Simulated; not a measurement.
6 guesses for SiRu and where they end

These are results of an electronic-structure code, DFT PBE, scalar-relativistic, plane waves, PAW, not measurements. Settings: cutoff 420 eV, Γ-centred meshes spaced at most about 0.3 Å⁻¹, and about 0.25 Å⁻¹ or finer for metals (2π included), Gaussian smearing. No spin polarisation in the final relaxations.

Each guess was relaxed in cell and atoms at zero pressure, within the symmetry of its start. Temperature and zero-point effects are left out. Coordination counts Si atoms around Ru (those within 1.25 times the shortest such distance or 1.15 times the sum of covalent radii; a plus sign parts nearer from farther groups; the shortest distance is added where it is long for a bond; a slash parts the counts of unlike sites).

```csv
guess,made from,start group,V start (Å³/atom),end group,V end (Å³/atom),coordination at the end,gap on mesh (eV),E over the lowest end (meV/atom)
1,WC type,P-6m2,11.6,P-6m2 (tungsten carbide),14.3,Ru 6,0,141
2,WN type,Fm-3m,11.6,?,?,?,?,?
3,random cell,P6/mmm,15.6,P6/mmm,15.0,Ru 2,0,1213
4,a Materials Project cell,P2_13,13.0,P2_13 (FeSi (B20)),13.3,Ru 4+3,0.23,0
5,random cell,I4/mmm,16.6,I4/mmm,18.5,Ru 4/12 from 3.4 Å,0,1305
6,a Materials Project cell,Pm-3m,12.4,Pm-3m (caesium chloride),12.7,Ru 8,0,6
```

Guess 2 as it starts:

```
Si Ru
1.0
     0.00000    2.26127    2.26127
     2.26127    0.00000    2.26127
     2.26127    2.26127    0.00000
Si Ru
1 1
Direct
  0.50000 0.50000 0.50000
  0.00000 0.00000 0.00000
```

Problem. Fill in the missing row: what does this guess relax into, and where does it rank?

Solution. It ends in the rock salt type, space group Fm-3m (No. 225), with a = 4.885 Å, 14.6 Å³/atom and no gap. It lies 0.66 eV/atom over the lowest end, above guess 1 and below guess 3. Counting Si atoms around Ru, this end has Ru 6 and the lowest (guess 4) has Ru 4+3.

```xyz
2
Lattice="0.0000 2.4425 2.4425 2.4425 0.0000 2.4425 2.4425 2.4425 0.0000" Properties=species:S:1:pos:R:3 pbc="T T T"
Si    2.4425    2.4425    2.4425
Ru    0.0000    0.0000    0.0000
```

Energies over the elements count from the elements' standard structures at the same level, with no fitted energy shifts.

Problem. Is the lowest end bound against the elements?

Solution. Yes: its formation energy is −0.633 eV/atom. A negative formation energy is needed for stability but isn't enough: competing phases decide.

For metals, differences of a few meV/atom aren't resolved. Kohn–Sham gaps at this level usually fall short of measured ones. With atoms moved at random, P2_13 came back. Other cells relaxed within their symmetry can be saddle points. Some structure types and database cells were kept out of the candidates from the start, so a known form may be missing.

Cost: 6 of the runs behind this (PBE cell relaxation; inputs of 2 to 8 atoms) took 12 to 68 s of wall time each (median 35 s), on one thread of Intel Xeon Platinum 8488C (Sapphire Rapids). Launch command: `dft run input.yaml --threads 1 --pin off --max-ram 2560MiB --backend cpu --events-out ev --progress --plain --runs-dir out`. The hosts were shared, and the program was a development build.
